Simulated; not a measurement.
ThSi$_{2}$: relaxation of cell and atoms

These are results of DFT, PBE, PAW with the program's default frozen-core files, scalar-relativistic, not measurements.

Command: `dft run input.yaml --threads 1 --pin off --max-ram 4096MiB --backend cpu --events-out ev --progress --plain --runs-dir out` The run took 20 s on 1 thread of AMD EPYC 7R43 64-Core Processor (Zen 3) (shared host), peak memory 0.44 GiB.

```yaml
crystal:
  lattice:
    - [4.1564759197, 0.0, 0.0]
    - [-2.0782379599, 3.5996137367, 0.0]
    - [0.0, 0.0, 4.2521592588]
  atoms:
    - { symbol: Th, position: [0.0, 0.0, 0.0] }
    - { symbol: Si, position: [0.6666666667, 0.3333333333, 0.5] }
    - { symbol: Si, position: [0.3333333333, 0.6666666667, 0.5] }
kpoints:
  mp_grid: { grid: [10, 10, 9] }
scf:
  occupations: { method: fermi_dirac, width: 0.05 }
hamiltonian:
  xc: pbe
  pseudopotentials: { kind: paw }
output:
  forces: true
  stress: true
relax:
  f_tol: 0.005
  max_steps: 80
  cell: {}
```

Spin–orbit coupling is left out, though it moves levels of the heavy atoms by tenths of an eV or more.

The cell is the one relaxed in the Materials Project (mp-7497); entries there can be hypothetical. The listed cell was then made from it by scaling, straining or moving an atom.

The cutoff is 420 eV; energies and pressures of the walk include the program's estimate of the Pulay term.

Each frame lists the cell vectors (Å), then Cartesian positions (Å); symmetry keeps all forces zero. Free energies count from the first step, -14507.1178 eV.

The walk took 5 evaluations in all; steps that aren't listed are left out.

Step 1: E = 0.0 meV, P = -3.56 GPa

```
cell 4.1565 0.0000 0.0000 -2.0782 3.5996 0.0000 0.0000 0.0000 4.2522
Th    0.0000    0.0000    0.0000
Si    2.0782    1.1999    2.1261
Si    0.0000    2.3997    2.1261
```

Step 2: E = +0.5 meV, P = 3.39 GPa, step rejected

```
cell 4.1273 0.0000 0.0000 -2.0636 3.5743 0.0000 0.0000 0.0000 4.0449
Th    0.0000    0.0000    0.0000
Si    2.0636    1.1914    2.0225
Si    0.0000    2.3829    2.0225
```

Step 3: E = -28.9 meV, P = -0.26 GPa

```
cell 4.1307 0.0000 0.0000 -2.0653 3.5773 0.0000 0.0000 0.0000 4.1659
Th    0.0000    0.0000    0.0000
Si    2.0653    1.1924    2.0830
Si    0.0000    2.3849    2.0830
```

How does the relaxation end?

It converges, with a = 4.127 Å, b = 4.127 Å, c = 4.162 Å, α = 90.00°, β = 90.00°, γ = 120.00° (conventional cell, space group P6/mmm). The last solve (on a basis chosen afresh for the final cell, so its energy is not quite comparable) gives E = -28.7 meV, P = 0.02 GPa:
```
cell 4.1273 0.0000 0.0000 -2.0636 3.5743 0.0000 0.0000 0.0000 4.1620
Th    0.0000    0.0000    0.0000
Si    2.0636    1.1914    2.0810
Si    0.0000    2.3829    2.0810
```
